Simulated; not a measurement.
What is wrong with this input? (Al2O3)

Intended: Al2O3, PBE, plane waves and PAW. The input:

```yaml
crystal:
  lattice:
    - [4.83555843, -2.75216853, 0.0]
    - [4.83555843, 2.75216853, 0.0]
    - [0.0, 0.0, 4.92453293]
  atoms:
    - { symbol: Al, position: [0.99232898, 0.67136322, 0.93177223] }
    - { symbol: Al, position: [0.32863678, 0.00767102, 0.93177223] }
    - { symbol: Al, position: [0.67136322, 0.99232898, 0.43177223] }
    - { symbol: Al, position: [0.00767102, 0.32863678, 0.43177223] }
    - { symbol: O, position: [0.78089821, 0.21910179, 0.4891512] }
    - { symbol: O, position: [0.89893713, 0.65883601, 0.58752217] }
    - { symbol: O, position: [0.34116399, 0.10106287, 0.58752217] }
    - { symbol: O, position: [0.65883601, 0.89893713, 0.08752217] }
    - { symbol: O, position: [0.10106287, 0.34116399, 0.08752217] }
    - { symbol: O, position: [0.21910179, 0.78089821, 0.9891512] }
total_charge: 1
basis:
  ecutwfc: 420
kpoints:
  mp_grid: { grid: [6, 6, 6] }
hamiltonian:
  xc: pbe
scf:
  occupations: { method: fixed }
output:
  forces: true
  stress: true
  eigenvalues: true
```

Command:

```bash
dft run input.yaml --threads 2 --pin off --max-ram 5120MiB --backend cpu --events-out ev --progress --plain --runs-dir out
```

Output, shortened:

```text
Error: inconsistent input (scf.occupations.method, magnetization): a σ = 0 step fill (method: fixed, or a smearing width below the step floor) cannot realise an odd electron count (47) without a locked total moment — the per-k integer fill puts the same N_el/2 bands in each spin channel …
```

**Question.** What is wrong, and how is it cured?

**Answer.** The fault is a charge on a gapped cell under fixed occupations. An odd number of electrons can't fill whole bands in two equal spin channels. The cure is a smearing, or a spin lock.

Mended input, as a difference:

```diff
 scf:
-  occupations: { method: fixed }
+  occupations: { method: gaussian, width: 0.05 }
```

Result of the mended run: a pressure of 10.26 GPa, a largest force of 0.968 eV/Å.

The mended run took 25 s on 2 threads of Intel(R) Xeon(R) Processor @ 2.50GHz (Skylake/Cascade Lake), on a shared host, peak memory 0.48 GiB.